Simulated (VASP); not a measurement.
# PbS: how does this run end? (transport in the constant relaxation-time approximation)

PbS, Fm-3m (no. 225), 2 atoms in the cell. PBE, Boltzmann transport, constant relaxation time; PAW potentials Pb_d, S (PBE set).

INCAR:
```
SYSTEM = PbS
PREC = Accurate
ENCUT = 420
EDIFF = 1E-8
LREAL = .FALSE.
LASPH = .TRUE.
LWAVE = .FALSE.
LCHARG = .FALSE.
ALGO = Normal
NELM = 100
ISMEAR = 0
SIGMA = 0.01
EFERMI = MIDGAP
GGA = PE
ELPH_MODE = TRANSPORT
ELPH_SCATTERING_APPROX = SERTA
TRANSPORT_RELAXATION_TIME = 1E-14
ELPH_ISMEAR = -24
ELPH_SELFEN_TEMPS = 300 500 700 900
ELPH_SELFEN_CARRIER_DEN = -1e20 -1e19 -1e18 -1e17 1e17 1e18 1e19 1e20
TRANSPORT_NEDOS = 2001
ELPH_FERMI_NEDOS = 2001
KPAR = 4
ELPH_NBANDS = 18
```

KPOINTS:
```
Automatic mesh
0
Gamma
  6 6 6
  0 0 0
```

KPOINTS_ELPH:
```
Automatic mesh
0
Gamma
  19 19 19
  0 0 0
```

POSCAR:
```
PbS
1.0
    0.0000000000      2.9657500000      2.9657500000
    2.9657500000      0.0000000000      2.9657500000
    2.9657500000      2.9657500000      0.0000000000
Pb S
1 1
Direct
    0.0000000000      0.0000000000      0.0000000000
    0.5000000000      0.5000000000      0.5000000000
```

Commands:
```
cat potpaw_PBE.64/Pb_d/POTCAR potpaw_PBE.64/S/POTCAR > POTCAR
mpirun -np 4 vasp_std > vasp.out
```

## Answer

VASP stops with «Failed to open phelel_params.hdf5. Please check if the file is present in the current path».

Cause: SERTA without the electron-phonon potential. SERTA takes scattering from computed electron-phonon couplings, which an earlier supercell calculation has to supply.

Changes that mend it:
```
- ELPH_SCATTERING_APPROX = SERTA
+ ELPH_SCATTERING_APPROX = CRTA
```

Time and hardware: 3 timed runs behind this (inputs of 2 atoms; 1 unconverged or failed) lasted 10 s to 41 min of wall time each, on 4 MPI ranks of Intel Xeon Platinum 8488C (Sapphire Rapids). For example: PBE relaxation, 41 min. The hosts were shared with other jobs, which can slow a run.
